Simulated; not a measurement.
## One structure, 3 elements: BN, BP, BAs

Plane-wave DFT with scalar-relativistic PAW potentials, cutoff 420 eV, Γ-centred meshes chosen by cell and gap, Gaussian smearing with energies taken to zero width. Every cell was relaxed (cell and atoms) in a run of its own, within the symmetry of its start. Functional: LDA.

All members share space group P6_3mc and the same sites; only the element on one set of sites changes (N, P, As). Members needn't be the stable form of their composition. Energies over the elements, where given, are against the elements' standard states in the same functional (H₂, N₂, O₂ and halogens uncorrected, Hg as a solid). The first member:

Space group P6_3mc (No. 186). a = 2.523 Å, b = 2.523 Å, c = 4.175 Å, α = 90.00°, β = 90.00°, γ = 120.00°
```csv
atom,site,symmetry,x,y,z
B,2b,3m.,0.6667,0.3333,0.9997
N,2b,3m.,0.6667,0.3333,0.6253
```

**Question.** How do size, gap and binding change down the group?

**Answer.**
| compound | V (Å³/atom) | a (Å) | c (Å) | gap on mesh (eV) | energy over elements (eV/atom) |
| --- | --- | --- | --- | --- | --- |
| BN | 5.76 | 2.523 | 4.175 | 4.93 | -1.542 |
| BP | 11.32 | 3.158 | 5.241 | 0.79 | -0.443 |
| BAs | 13.23 | 3.329 | 5.514 | 1.05 | -0.035 |

Over the series the volume grows at each step down the group; the gap has no steady trend; binding against the elements weakens. Less electronegative, larger anions gain less from charge transfer and lattice energy, in line with the weaker binding.

Cost: 7 timed runs behind this (inputs of 2 to 12 atoms) took 0.66 to 40 s of wall time each (median 5.1 s), on 1 to 8 threads of various AMD EPYC and Intel Xeon processors (where recorded). Launch command of the longest: `dft run input.yaml --threads 1 --pin off --max-ram 3072MiB --backend cpu --events-out ev --progress --plain --runs-dir out`. Some hosts were shared with other jobs. The program was a development build.
